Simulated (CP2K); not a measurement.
# HgS under changes of volume

One of the cells (21.736 Å³/atom); the others are scaled copies at fixed shape and fractional positions:

```
Hg S
1.0
     3.94674    0.00000    0.00000
     1.97337    3.41798    0.00000
     1.97337    1.13933    3.22250
Hg S
1 1
Direct
  0.00000 0.00000 0.00000
  0.50000 0.50000 0.50000
```

Measurements of this composition are mostly on another form, of space group No. 152.

- Program: CP2K 2026.2
- Functional: LDA
- Potentials or basis: GTH_POTENTIALS Hg GTH-PADE-q12, S GTH-PADE-q6; TZVP-MOLOPT-PBE-GTH basis
- Density cutoff: 6123 eV
- k mesh: 8 × 8 × 8
- Occupations: fermi-dirac, width 0.1 eV
- Spin: no spin polarisation

```csv
volume (Å³/atom),energy over the lowest point (meV/atom),pressure (GPa)
20.431,0.00,-2.8
20.866,?,?
21.301,23.31,-5.6
21.736,40.34,-6.8
22.170,60.34,-7.8
22.605,82.94,-8.7
23.040,107.77,-9.5
```

Problem. What does the run at 20.866 Å³/atom give?

Solution. Energy over the lowest point 9.70 meV/atom; pressure -4.3 GPa.

Worked out: A Birch-Murnaghan fit of order 3 (a polynomial in V^(-2/3)) to the other rows has no minimum within the range. It gives 9.68 meV/atom at 20.866 Å³/atom, against the run's 9.70, and -dE/dV = -4.3 GPa, against -4.3.

Energies are extrapolated to zero smearing.

Caveats: the basis of atomic orbitals isn't converged, which shifts pressures, moduli and gaps.

Cost: 7 timed runs behind this (LDA single point; inputs of 2 atoms) took 27 to 33 s of wall time each (median 31 s), on one thread of Intel Xeon Platinum 8488C (Sapphire Rapids). Launch command: `OMP_NUM_THREADS=1 cp2k.psmp -i hgs_eos.inp -o hgs_eos.out`. The hosts were shared with other jobs, which can slow a run.
